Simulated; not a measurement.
Hf: pressure against volume scale

Periodic Kohn-Sham DFT of a crystal at fixed atoms, scaled to volume_scale times the given cell; pressure positive in compression, energy less spherical unpolarised free atoms, largest_vzz the field gradient of largest size among the nuclei. The results are calculated, by an electronic-structure code.

The cell before it is scaled or strained (space group Fm-3m, No. 225):
```
cell vectors (Å)
   0.0000     2.2200     2.2200
   2.2200     0.0000     2.2200
   2.2200     2.2200     0.0000
atoms (fractions of the cell vectors)
Hf  0.00000  0.00000  0.00000
```

Settings of every row: method frozen-core PAW; functional PBE; relativity scalar; k mesh 16x16x16; filling fermi-dirac; smearing width 0.03 eV; wave cutoff 420 eV; paw set soft_2.

Atom start moment: 0 on all atoms.

Limits: no spin-orbit coupling on heavy atoms.

| row | volume scale | V (Å³/atom) | pressure (GPa) |
| --- | --- | --- | --- |
| 1 | 0.96 | 21.007 | 8.022 |
| 2 | 0.98 | 21.444 | 5.469 |
| 3 | 1 | 21.882 | 3.156 |
| 4 | 1.02 | 22.32 | ? |
| 5 | 1.04 | 22.757 | -0.872 |

Question: what pressure should row 4 give?

Worked fit of pressure. Take u = (V_r/V)^(2/3) − 1 with V_r = 21.663 Å³ an atom, which is twice the finite (Eulerian) strain; such expansions in the strain, on which the Birch-Murnaghan equation of state is built, carry the rest volume and the bulk modulus. The shown rows have u = 0.02071, 0.0068, -0.00668, -0.03231. Least squares give pressure = 4.285 + 172.241 × u + 391.66 × u² GPa; a straight line predicts inner rows, each left out in turn, worse (root mean square 0.17 against 0.011 GPa). The rows lie off it by 0.002, -0.005, 0.004, -0.001 (root mean square 0.0034 GPa). The pressure vanishes at u = -0.0265, or V = 22.55 Å³ an atom, and there the bulk modulus at fixed shape and fractions is B = −V dP/dV = (2/3)(1 + u) dP/du = 98.3 GPa. The withheld row has u = -0.01972, so the fit gives 4.285 + 172.241 × (-0.01972) + 391.66 × (-0.01972)² = 1.041 GPa.

The calculation gave 1.055 GPa. The fit lies 0.014 GPa (1.3 % of the value, 0.16 % of the column's range) below it; its largest miss of a shown row is 0.005 GPa.

Cost: 5 timed runs behind this needed 5.2 to 11 s of wall time each (median 5.4 s), on one thread (processor not recorded). Launch command: `dft run input.yaml --threads 1 --pin off --max-ram 2048MiB --backend cpu --events-out ev --progress --plain --runs-dir out`. The program was a development build.
